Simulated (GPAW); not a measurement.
# WC (Qusongite) (P-6m2) in GPAW: notebook

The runs below take WC (Qusongite) through single point, relaxation of cell and atoms, with PBE+U, PBE, PBEsol.

Everything below comes from runs of GPAW 26.7.0. Logs are shortened: lines on timing, memory, paths and dates and some standing lists are left out, and cuts for length are marked. The log counts tension as positive stress, the text compression.

## Step 1: Starting point

It takes space group P-6m2 (No. 187, hexagonal). The conventional cell has a = 2.907 Å, b = 2.907 Å, c = 2.837 Å, α = 90.00°, β = 90.00°, γ = 120.00°. W (site symmetry -6m2) is surrounded by 6 C at 2.20 Å. C (site symmetry -6m2) has 6 W at 2.20 Å as nearest neighbours.

## Step 2: Single point, PBE+U

File run.py:

```python
from ase import Atoms
from ase.dft.bandgap import bandgap
from ase.io import write
from ase.units import GPa
from gpaw import GPAW, PW

atoms = Atoms(['W', 'C'],
              cell=[[2.9065, 0.0, 0.0],
                    [-1.45325, 2.5171028361, 0.0],
                    [0.0, 0.0, 2.8366]],
              scaled_positions=[[0.0, 0.0, 0.0],
                                [0.6666666667, 0.3333333333, 0.5]],
              pbc=True)

calc = GPAW(mode=PW(600),
            xc='PBE',
            kpts={'size': (8, 8, 8), 'gamma': True},
            occupations={'name': 'fermi-dirac', 'width': 0.05},
            setups={'W': ':d,5.3'},
            nbands=19,
            maxiter=120,
            txt='gpaw.txt')
atoms.calc = calc
energy = atoms.get_potential_energy()
forces = atoms.get_forces()
stress = atoms.get_stress()
calc.write('gs.gpw')
write('result.traj', atoms)
print(f'Energy: {energy:.6f} eV')
print('Forces (eV/A):')
print(forces.round(4))
print('Stress (GPa):', (stress / GPa).round(3))
print('Fermi level:', round(calc.get_fermi_level(), 4), 'eV')
print(f'Gap: {bandgap(calc)[0]:.4f} eV, direct: {bandgap(calc, direct=True)[0]:.4f} eV')
```

Potentials or basis: GPAW PAW data sets (gpaw-data 1.2.1), pw.

Run with:

```bash
OMP_NUM_THREADS=1 python run.py
```

gpaw.txt:

```text
__  _  _
 | _ |_)|_||  |
 |__||  | ||/\| - 26.7.0

Input parameters:
  mode=PW(ecut=600.0),
  kpts=MonkhorstPack(size=(8, 8, 8), gamma=True),
  maxiter=120,
  nbands=19,
  occupations=Occupations(name='fermi-dirac', width=0.05),
  setups={'W': ':d,5.3'},
  xc=XC(name='PBE')

Diagonalizing LCAO Hamiltonian
Converting LCAO to pw mode

           C

       W

Atoms  # Å, Bohr magnetons
|   | symbol |        x |        y |        z |    initial magnetic moments |
|---|--------|----------|----------|----------|-----------------------------|
| 0 |      W | 0.000000 | 0.000000 | 0.000000 | ( 0.0000,  0.0000,  0.0000) |
| 1 |      C | 1.453250 | 0.839034 | 1.418300 | ( 0.0000,  0.0000,  0.0000) |

Unit cell  # Å
| periodic |         x |        y |        z |  lengths |     angles |
|----------|-----------|----------|----------|----------|------------|
|      yes |  2.906500 | 0.000000 | 0.000000 | 2.906500 |  90.000000 |
|      yes | -1.453250 | 2.517103 | 0.000000 | 2.906500 |  90.000000 |
|      yes |  0.000000 | 0.000000 | 2.836600 | 2.836600 | 120.000000 |

Number of symmetries: 12
Symmetry operations  # r_c * U_cc + t_c -> r_c
|    | kind |            matrix            |
|----|------|------------------------------|
|  0 |  σ   |  1, 1, 0,  0,-1, 0,  0, 0, 1 |
|  1 |  C2  |  1, 1, 0,  0,-1, 0,  0, 0,-1 |
|  2 |  E   |  1, 0, 0,  0, 1, 0,  0, 0, 1 |
|  3 |  σ   |  1, 0, 0,  0, 1, 0,  0, 0,-1 |
|  4 |  C3  |  0, 1, 0, -1,-1, 0,  0, 0, 1 |
|  5 |  S3  |  0, 1, 0, -1,-1, 0,  0, 0,-1 |
|  6 |  σ   |  0,-1, 0, -1, 0, 0,  0, 0, 1 |
|  7 |  C2  |  0,-1, 0, -1, 0, 0,  0, 0,-1 |
|  8 |  σ   | -1, 0, 0,  1, 1, 0,  0, 0, 1 |
|  9 |  C2  | -1, 0, 0,  1, 1, 0,  0, 0,-1 |
| 10 |  C3  | -1,-1, 0,  1, 0, 0,  0, 0, 1 |
| 11 |  S3  | -1,-1, 0,  1, 0, 0,  0, 0,-1 |

BZ-sampling:
  Number of BZ points: 512
  Number of IBZ points: 50

  Monkhorst-Pack size: [8, 8, 8]
  Monkhorst-Pack shift: [0.0625, 0.0625, 0.0625]

K-points  # in reciprocal-cell coordinates
|     |                                coordinates |     weight |
|-----|--------------------------------------------|------------|
|   0 | (  0.00000000,   0.00000000,   0.00000000) | 0.00195312 |
|   1 | (  0.00000000,   0.00000000,   0.12500000) | 0.00390625 |
|   2 | (  0.00000000,   0.00000000,   0.25000000) | 0.00390625 |
|   3 | (  0.00000000,   0.00000000,   0.37500000) | 0.00390625 |
|   4 | (  0.00000000,   0.00000000,   0.50000000) | 0.00195312 |
|   5 | (  0.12500000,   0.00000000,   0.00000000) | 0.01171875 |
|   6 | (  0.12500000,   0.00000000,   0.12500000) | 0.02343750 |
|   7 | (  0.12500000,   0.00000000,   0.25000000) | 0.02343750 |
|   8 | (  0.12500000,   0.00000000,   0.37500000) | 0.02343750 |
|   9 | (  0.12500000,   0.00000000,   0.50000000) | 0.01171875 |
| ... |                                            |            |
|  49 | (  0.50000000,   0.50000000,   0.50000000) | 0.00585938 |

Plane wave coefficients: 702
Cutoff: 600.0 eV

Spin-components: 1 (collinear spins)
Bands:           19
Projectors:      11
Spin-degeneracy: 2
Datatype:        complex128

Parallelization:
  kpt:    1
  domain: 1
  band:   1

Density:
  Valence electrons: 18.0
  Components: 1
  Grid points: [18 18 18]
  Charge: 0.0  # |e|

Potential:
  Grid points: [18 18 18]

species:
  W:
    name:    Tungsten
    Z:       74.0
    valence: 14
    core:    60
    charge:  0.0  # [|e|]
    Hubbard: {U: 5.3,  # eV
              l: 2,
              scale: True}
    compensation charges:
      type: gauss
      rc: 0.40  # [Å]
      lmax: 2
    cutoffs:
      filter: 2.36  # [Å]
      core: 3.02  # [Å]
    projectors
    | kind |    occ | energy [eV] | rcut [Å] |
    |------|--------|-------------|----------|
    |   5s |  2.000 |     -78.830 |    1.344 |
    |   6s |  2.000 |      -5.697 |    1.344 |
    |   5p |  6.000 |     -43.233 |    1.355 |
    |   6p |  0.000 |      -1.367 |    1.355 |
    |   5d |  4.000 |      -4.494 |    1.228 |
    |    d |        |      22.717 |    1.228 |

    Using partial waves for W as LCAO basis

  C:
    name:    Carbon
    Z:       6.0
    valence: 4
    core:    2
    charge:  0.0  # [|e|]
    compensation charges:
      type: gauss
      rc: 0.20  # [Å]
      lmax: 2
    cutoffs:
      filter: 1.14  # [Å]
      core: 1.14  # [Å]
    projectors
    | kind |    occ | energy [eV] | rcut [Å] |
    |------|--------|-------------|----------|
    |   2s |  2.000 |     -13.751 |    0.635 |
    |   2p |  2.000 |      -5.284 |    0.635 |
    |    s |        |      13.461 |    0.635 |
    |    p |        |      21.927 |    0.635 |
    |    d |        |       0.000 |    0.635 |

    Using partial waves for C as LCAO basis

Reference energy: -439799.299771  # eV

eigensolver:
  PPCG
  Converge bands: occupied
  niter=2

density mixing:
  MSR1-Mixer
  Pratt-step length: 0.05
  Maximum mixing coefficient: 0.75
  Old densities: 10
  SVD Regularization: 0.005
  Good broyden scale: 1.0
  Trust region scale: 1.0
  Backstep threshold: 4.0
  History deletion threshold: 6.0
  Fourier metric: weight=20.0, sigma=0.015

occupation numbers:
  Fermi-Dirac:
    width: 0.0500  # eV

poisson solver:
  ecut: 4800.0  # eV

xc functional:
  name: PBE with 2 nearest neighbor stencil

convergence criteria:
- Maximum [total energy] change in last 3 cyles: 0.0005 eV / valence electron
- Maximum integral of absolute [dens]ity change: 0.0001 electrons / valence electron
- Maximum integral of absolute [eigenst]ate change: 4e-08 eV^2 / valence electron
maximum number of iterations: 120

SCF iterations
|iter     | |      energy | eigst |  dens |
|---------|-|-------------|-------|-------|
|iter:   1| |  -16.625824 | -0.13 |       |
|iter:   2| |  -16.046984 | -2.64 | -0.88 |
|iter:   3| |  -14.641144 | -1.60 | -0.95 |
|iter:   4| |  -14.659570 | -3.55 | -1.67 |
|iter:   5| |  -14.675347 | -3.72 | -1.93 |
|iter:   6| |  -14.675854 | -5.13 | -2.81 |
|iter:   7| |  -14.675974c| -6.46 | -3.45 |
|iter:   8| |  -14.676024c| -6.50 | -3.74 |
|iter:   9| |  -14.676025c| -7.90c| -4.17c|

Converged in 9 steps
Energy contributions relative to reference atoms: (reference = -439799.299771)

Energy contributions:
  Kinetic:          13.667652
  Coulomb:         -15.709270
  Zero:              0.111788
  External:          0.000000
  Xc:              -12.744788
  Entropy:          -0.002816
  Spinorbit:         0.000000
  ----------------------------
  Free energy:     -14.677433
  Extrapolated:    -14.676025

dipole moment: (-4.727128, -9.813286, -10.600891)  # |e|*Ang

Fermi level: 14.434
Eigenvalues  # (at kpt = [0.000, 0.000, 0.000])
| band index |      eig [eV] | occ [0-2] |
|------------|---------------|-----------|
|          0 |       -59.967 |     2.000 |
|          1 |       -24.176 |     2.000 |
|          2 |       -24.067 |     2.000 |
|          3 |       -24.067 |     2.000 |
|          4 |        -0.179 |     2.000 |
|          5 |         9.909 |     2.000 |
[... 9 lines left out ...]
|         15 |        31.014 |     0.000 |
|         16 |        31.014 |     0.000 |
|        ... |               |           |
|         18 |        38.164 |     0.000 |

No gap
No difference between direct/indirect transitions

Forces  # eV/Ang
|        x |       y |       z |
|----------|---------|---------|
| -0.00000 | 0.00000 | 0.00000 |  # W    0
|  0.00000 | 0.00000 | 0.00000 |  # C    1

Stress tensor  # eV/Ang^3
|         x |         y |         z |
|-----------|-----------|-----------|
| -0.073276 |  0.000000 |  0.000000 |
|  0.000000 | -0.073276 |  0.000000 |
|  0.000000 |  0.000000 | -0.069453 |

# Writing to gs.gpw (mode='')
```

Run time: 18 s. Hardware: 1 thread of Arm Neoverse V1, shared host; peak memory 0.14 GiB.

Results:

```yaml
Free_energy: -14.6774 eV
Pressure: 11.5 GPa
Band_gap_on_the_k_mesh: none (metal or under the smearing width)
```

Stress tensor (GPa, compression positive):
```
11.74  0.00  0.00
 0.00 11.74  0.00
 0.00  0.00 11.13
```

Caveat: the cutoff is short for stress and forces, so pressures can be off by a GPa or more; U without spin polarisation on a metal has little footing; the U is typed as a test and isn't derived for this compound. The run has no spin-orbit coupling, so splittings on W are missing.

## Step 3: Single point, PBE

File run.py:

```python
from ase.dft.bandgap import bandgap
from ase.io import read, write
from ase.units import GPa
from gpaw import GPAW, PW

atoms = read('POSCAR')

calc = GPAW(mode=PW(550),
            xc='PBE',
            kpts={'size': (8, 8, 8), 'gamma': True},
            occupations={'name': 'fermi-dirac', 'width': 0.05},
            nbands=19,
            maxiter=120,
            txt='gpaw.txt')
atoms.calc = calc
energy = atoms.get_potential_energy()
forces = atoms.get_forces()
stress = atoms.get_stress()
calc.write('gs.gpw')
write('result.traj', atoms)
print(f'Energy: {energy:.6f} eV')
print('Forces (eV/A):')
print(forces.round(4))
print('Stress (GPa):', (stress / GPa).round(3))
print('Fermi level:', round(calc.get_fermi_level(), 4), 'eV')
print(f'Gap: {bandgap(calc)[0]:.4f} eV, direct: {bandgap(calc, direct=True)[0]:.4f} eV')
```

File POSCAR:

```
WC
1.0
    2.9065000000      0.0000000000      0.0000000000
   -1.4532500000      2.5171028361      0.0000000000
    0.0000000000      0.0000000000      2.8366000000
W C
1 1
Direct
    0.0000000000      0.0000000000      0.0000000000
    0.6666666667      0.3333333333      0.5000000000
```

Potentials or basis: GPAW PAW data sets (gpaw-data 1.2.1), pw.

Run with:

```bash
OMP_NUM_THREADS=1 python run.py
```

Wall time 16 s (1 thread of Arm Neoverse N1, shared host); peak memory 0.14 GiB.

These settings aren't checked as converged: the numbers below hold their error.

Results:

```yaml
Free_energy: -21.1113 eV
Pressure: 5.4 GPa
Band_gap_on_the_k_mesh: none (metal or under the smearing width)
```

Caveat: the cutoff is short for stress and forces, so pressures can be off by a GPa or more.

## Step 4: Relaxation of cell and atoms, PBEsol

File run.py:

```python
from ase import Atoms
from ase.filters import FrechetCellFilter
from ase.io import write
from ase.optimize import BFGS
from gpaw import GPAW, PW, setup_paths

setup_paths.insert(0, '.')

atoms = Atoms(['W', 'C'],
              cell=[[2.9065, 0.0, 0.0],
                    [-1.45325, 2.5171028361, 0.0],
                    [0.0, 0.0, 2.8366]],
              scaled_positions=[[0.0, 0.0, 0.0],
                                [0.6666666667, 0.3333333333, 0.5]],
              pbc=True)

calc = GPAW(mode=PW(800),
            xc='PBEsol',
            kpts={'size': (9, 9, 8), 'gamma': True},
            occupations={'name': 'fermi-dirac', 'width': 0.05},
            nbands=19,
            convergence={'density': 1e-05, 'forces': 0.0001},
            maxiter=150,
            txt='gpaw.txt')
atoms.calc = calc
opt = BFGS(FrechetCellFilter(atoms), trajectory='relax.traj', logfile='-')
done = opt.run(fmax=0.02, steps=60)
calc.write('gs.gpw')
write('result.traj', atoms)
print('Converged:', done)
print('Cell:', atoms.cell.cellpar().round(4))
print('Volume:', round(atoms.get_volume(), 4))
print(atoms.get_scaled_positions().round(5))
```

Potentials or basis: PAW data sets generated in the run's folder for this functional, pw.

Run with:

```bash
gpaw-setup -f PBEsol C W
OMP_NUM_THREADS=1 python run.py
```

gpaw.txt:

```text
__  _  _
 | _ |_)|_||  |
 |__||  | ||/\| - 26.7.0

Input parameters:
  mode=PW(ecut=800.0),
  convergence={'density': 1e-05, 'forces': 0.0001},
  kpts=MonkhorstPack(size=(9, 9, 8), gamma=True),
  maxiter=150,
  nbands=19,
  occupations=Occupations(name='fermi-dirac', width=0.05),
  xc=XC(name='PBEsol')

Diagonalizing LCAO Hamiltonian
Converting LCAO to pw mode

           C

       W

Atoms  # Å, Bohr magnetons
|   | symbol |        x |        y |        z |    initial magnetic moments |
|---|--------|----------|----------|----------|-----------------------------|
| 0 |      W | 0.000000 | 0.000000 | 0.000000 | ( 0.0000,  0.0000,  0.0000) |
| 1 |      C | 1.453250 | 0.839034 | 1.418300 | ( 0.0000,  0.0000,  0.0000) |

Unit cell  # Å
| periodic |         x |        y |        z |  lengths |     angles |
|----------|-----------|----------|----------|----------|------------|
|      yes |  2.906500 | 0.000000 | 0.000000 | 2.906500 |  90.000000 |
|      yes | -1.453250 | 2.517103 | 0.000000 | 2.906500 |  90.000000 |
|      yes |  0.000000 | 0.000000 | 2.836600 | 2.836600 | 120.000000 |

Number of symmetries: 12
Symmetry operations  # r_c * U_cc + t_c -> r_c
|    | kind |            matrix            |
|----|------|------------------------------|
|  0 |  σ   |  1, 1, 0,  0,-1, 0,  0, 0, 1 |
|  1 |  C2  |  1, 1, 0,  0,-1, 0,  0, 0,-1 |
|  2 |  E   |  1, 0, 0,  0, 1, 0,  0, 0, 1 |
|  3 |  σ   |  1, 0, 0,  0, 1, 0,  0, 0,-1 |
|  4 |  C3  |  0, 1, 0, -1,-1, 0,  0, 0, 1 |
|  5 |  S3  |  0, 1, 0, -1,-1, 0,  0, 0,-1 |
|  6 |  σ   |  0,-1, 0, -1, 0, 0,  0, 0, 1 |
|  7 |  C2  |  0,-1, 0, -1, 0, 0,  0, 0,-1 |
|  8 |  σ   | -1, 0, 0,  1, 1, 0,  0, 0, 1 |
[... 137 lines left out ...]
SCF iterations
|iter     | |      energy | eigst |  dens |force |
|---------|-|-------------|-------|-------|------|
|iter:   1| |  -24.025535 | -0.13 |       |      |
|iter:   2| |  -23.571929 | -2.68 | -0.94 |      |
|iter:   3| |  -22.549405 | -1.72 | -1.00 |      |
|iter:   4| |  -22.552266 | -3.58 | -1.71 |      |
|iter:   5| |  -22.557221c| -3.72 | -1.95 |      |
|iter:   6| |  -22.557178c| -5.61 | -3.06 |      |
|iter:   7| |  -22.557180c| -7.01 | -3.65 |      |
|iter:   8| |  -22.557179c| -8.37c| -4.30 |      |
|iter:   9| |  -22.557179c| -8.43c| -4.98 |      |
|iter:  10| |  -22.557179c| -9.44c| -5.91c|      |
|iter:  11| |  -22.557179c|-10.42c| -6.71c|-16.08c|

Converged in 11 steps
Energy contributions relative to reference atoms: (reference = -439665.733139)

[... 244 lines left out ...]
  Spinorbit:         0.000000
  ----------------------------
  Free energy:     -22.560686
  Extrapolated:    -22.559062
[... 26 lines left out ...]
No gap
No difference between direct/indirect transitions

Stress tensor  # eV/Ang^3
|        x |        y |        z |
|----------|----------|----------|
| 0.009625 | 0.000000 | 0.000000 |
| 0.000000 | 0.009625 | 0.000000 |
| 0.000000 | 0.000000 | 0.013186 |

Forces  # eV/Ang
|       x |       y |       z |
|---------|---------|---------|
| 0.00000 | 0.00000 | 0.00000 |  # W    0
| 0.00000 | 0.00000 | 0.00000 |  # C    1

Interpolating wave functions to new cell

           C

       W

Atoms  # Å, Bohr magnetons
|   | symbol |        x |        y |         z |    initial magnetic moments |
|---|--------|----------|----------|-----------|-----------------------------|
| 0 |      W | 0.000000 | 0.000000 | -0.000000 | ( 0.0000,  0.0000,  0.0000) |
| 1 |      C | 1.449073 | 0.836623 |  1.412710 | ( 0.0000,  0.0000,  0.0000) |

Unit cell  # Å
| periodic |         x |         y |         z |  lengths |     angles |
|----------|-----------|-----------|-----------|----------|------------|
|      yes |  2.898146 | -0.000000 |  0.000000 | 2.898146 |  90.000000 |
|      yes | -1.449073 |  2.509868 | -0.000000 | 2.898146 |  90.000000 |
|      yes |  0.000000 |  0.000000 |  2.825421 | 2.825421 | 120.000000 |

Number of symmetries: 12
Symmetry operations  # r_c * U_cc + t_c -> r_c
|    | kind |            matrix            |
|----|------|------------------------------|
|  0 |  σ   |  1, 1, 0,  0,-1, 0,  0, 0, 1 |
|  1 |  C2  |  1, 1, 0,  0,-1, 0,  0, 0,-1 |
|  2 |  E   |  1, 0, 0,  0, 1, 0,  0, 0, 1 |
|  3 |  σ   |  1, 0, 0,  0, 1, 0,  0, 0,-1 |
|  4 |  C3  |  0, 1, 0, -1,-1, 0,  0, 0, 1 |
|  5 |  S3  |  0, 1, 0, -1,-1, 0,  0, 0,-1 |
|  6 |  σ   |  0,-1, 0, -1, 0, 0,  0, 0, 1 |
|  7 |  C2  |  0,-1, 0, -1, 0, 0,  0, 0,-1 |
|  8 |  σ   | -1, 0, 0,  1, 1, 0,  0, 0, 1 |
[... 137 lines left out ...]
SCF iterations
|iter     | |      energy | eigst |  dens |force |
|---------|-|-------------|-------|-------|------|
|iter:   1| |  -22.559760 | -2.83 |       |      |
|iter:   2| |  -22.559683 | -5.93 | -2.76 |      |
|iter:   3| |  -22.559397c| -4.96 | -2.80 |      |
|iter:   4| |  -22.559404c| -6.12 | -3.50 |      |
|iter:   5| |  -22.559409c| -7.44c| -4.07 |      |
|iter:   6| |  -22.559408c| -8.43c| -4.56 |      |
|iter:   7| |  -22.559408c| -8.73c| -5.24c|      |
|iter:   8| |  -22.559408c| -9.49c| -5.78c|-16.51c|

Converged in 8 steps
Energy contributions relative to reference atoms: (reference = -439665.733139)

Energy contributions:
  Kinetic:          16.738385
  Coulomb:         -18.255679
  Zero:              0.017722
  External:          0.000000
  Xc:              -21.058209
  Entropy:          -0.003254
  Spinorbit:         0.000000
  ----------------------------
  Free energy:     -22.561035
  Extrapolated:    -22.559408
[... 26 lines left out ...]
No gap
No difference between direct/indirect transitions

Stress tensor  # eV/Ang^3
|         x |         y |         z |
|-----------|-----------|-----------|
| -0.000095 |  0.000000 |  0.000000 |
|  0.000000 | -0.000095 |  0.000000 |
|  0.000000 |  0.000000 | -0.000158 |

Forces  # eV/Ang
|        x |       y |       z |
|----------|---------|---------|
|  0.00000 | 0.00000 | 0.00000 |  # W    0
| -0.00000 | 0.00000 | 0.00000 |  # C    1

# Writing to gs.gpw (mode='')
```

stdout:

```text
Step          Energy          fmax
BFGS:    0      -22.558796        0.310178
BFGS:    1      -22.560686        0.136076
BFGS:    2      -22.561035        0.001628
Converged: True
Cell: [  2.8981   2.8981   2.8254  90.      90.     120.    ]
Volume: 20.552
[[0.      0.      0.     ]
 [0.66667 0.33333 0.5    ]]
```

It took 53 s on 1 thread of Arm Neoverse V1, shared host; peak memory 0.22 GiB.

What came out:

```
Free energy                            : -22.5610 eV
Relaxed volume                         : 10.28 Å³/atom
Relaxed cell                           : a = 2.898 Å, b = 2.898 Å, c = 2.825 Å, α = 90.00°, β = 90.00°, γ = 120.00°
Space group after relaxing (to 0.05 Å) : P-6m2 (No. 187)
Energy gained by relaxing              : 1.1 meV/atom
Ionic steps                            : 3
Pressure after relaxing                : 0.0 GPa
Band gap on the k mesh                 : none (metal or under the smearing width)
```

Step by step:
```tsv
step	energy change (eV)	largest force (eV/Å)	pressure (GPa)	volume (Å³)
1	0.0000	0.0000	-3.92	20.75
2	-0.0019	0.0000	-1.73	20.64
3	-0.0022	0.0000	0.02	20.55
```

Final structure:
```
CELL_PARAMETERS angstrom
2.89815 0.00000 0.00000
-1.44907 2.50987 0.00000
0.00000 0.00000 2.82542
ATOMIC_POSITIONS crystal
W 0.00000 0.00000 0.00000
C 0.66667 0.33333 0.50000
```

Caveat: the real-space grid changes only in steps as the cell moves. Spin-orbit coupling is left out, which matters for the levels of W.
